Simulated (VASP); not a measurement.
The system is B2O3.

```
CELL_PARAMETERS angstrom
3.91700 -2.31248 0.00000
3.91700 2.31248 0.00000
0.00000 0.00000 4.13586
ATOMIC_POSITIONS crystal
B 0.00606 0.32431 0.56764
B 0.99394 0.67569 0.06764
B 0.32431 0.00606 0.06764
B 0.67569 0.99394 0.56764
O 0.75541 0.24459 0.50029
O 0.24459 0.75541 0.00029
O 0.92048 0.66033 0.41852
O 0.07952 0.33967 0.91852
O 0.66033 0.92048 0.91852
O 0.33967 0.07952 0.41852
```

The cell is a database's computed one.

Base run:

```yaml
Program: VASP 6.6.1
Functional: PBEsol
Potentials_or_basis: VASP PAW PBE potentials, release 64 (B_h, O_h)
Cutoff: 900 eV
k_mesh: 6 × 6 × 6
Occupations: gaussian, width 0.02 eV
Spin: no spin polarisation
```

Its results: band gap on the k mesh 8.43 eV, indirect (least direct gap 8.71 eV); pressure -1.1 GPa; largest force 0.031 eV/Å.

**Question.** The run is repeated on the same cell with these changes: potentials or basis from VASP PAW PBE potentials, release 64 (B_h, O_h) to VASP PAW PBE potentials, release 64 (B, O); cutoff from 900 eV to 520 eV; occupations from gaussian, width 0.02 eV to gaussian, width 0.5 eV. What comes out?

**Answer.** Band gap on the k mesh 8.42 eV, indirect (least direct gap 8.70 eV); pressure 0.4 GPa; largest force 0.004 eV/Å.

Caveats: the PAW data sets were made with another functional, which shifts forces and pressure a little; the cutoff is under 1.25 times the usual one of these potentials, so pressure, stress and relaxed cells hold a basis-set (Pulay) error (some runs).

A k mesh can miss the band edges.

Of two timed runs behind this (PBEsol single point; inputs of 10 atoms), the shorter took 75 s of wall time and the longer 3.2 min, on one MPI rank of AMD EPYC 9R45 (Zen 5). Launch command: `mpirun -np 1 vasp_std > vasp.out`. The hosts were shared with other jobs.
